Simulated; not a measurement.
The system is SnS.

```
Sn S
1.0
     0.00000    3.26514    3.26514
     3.26514    0.00000    3.26514
     3.26514    3.26514    0.00000
Sn S
1 1
Direct
  0.00000 0.00000 0.00000
  0.25000 0.25000 0.25000
```

Measurements of this composition are mostly on another form, of space group No. 62.

| Property | Result |
| --- | --- |
| Program | unnamed code |
| Task | relaxation of cell and atoms |
| Functional | HSEsol |
| Potentials or basis | built-in PAW |
| Cutoff | 420 eV (not typed: the program's choice for these potentials) |
| k mesh | 4 × 4 × 4 |
| Occupations | fermi-dirac, width 0.05 eV |
| Spin | no spin polarisation |

At the start: volume 34.81 Å³/atom.

Problem. Where does the relaxation end?

Solution. It ends after 4 steps and the volume is 32.92 Å³/atom (-5.4 %); space group F-43m (No. 216, to 0.05 Å).

Step by step:
```csv
step,energy change (eV),largest force (eV/Å),volume (Å³)
1,0.0000,0.0000,69.62
2,-0.0223,0.0000,64.91
3,-0.0237,0.0000,65.84
4,-0.0232,0.0000,65.84
```

Final structure:
```
CELL_PARAMETERS angstrom
0.00000 3.20494 3.20494
3.20494 0.00000 3.20494
3.20494 3.20494 0.00000
ATOMIC_POSITIONS crystal
Sn 0.00000 0.00000 0.00000
S 0.25000 0.25000 0.25000
```

Caveat: the plane-wave basis is chosen anew once the cell has moved, so the energies of steps on either side of that aren't comparable; the PAW data sets come from PBE, with cores solved anew for the run's functional, which leaves a small shift of forces and pressure.

The HSEsol cell relaxation behind this (2 atoms in its input) took 60 s (wall time) on one NVIDIA H100 GPU, with 2 threads of AMD EPYC 7R13 (Zen 3). The host was shared, so the time is rough. The program was a development build.
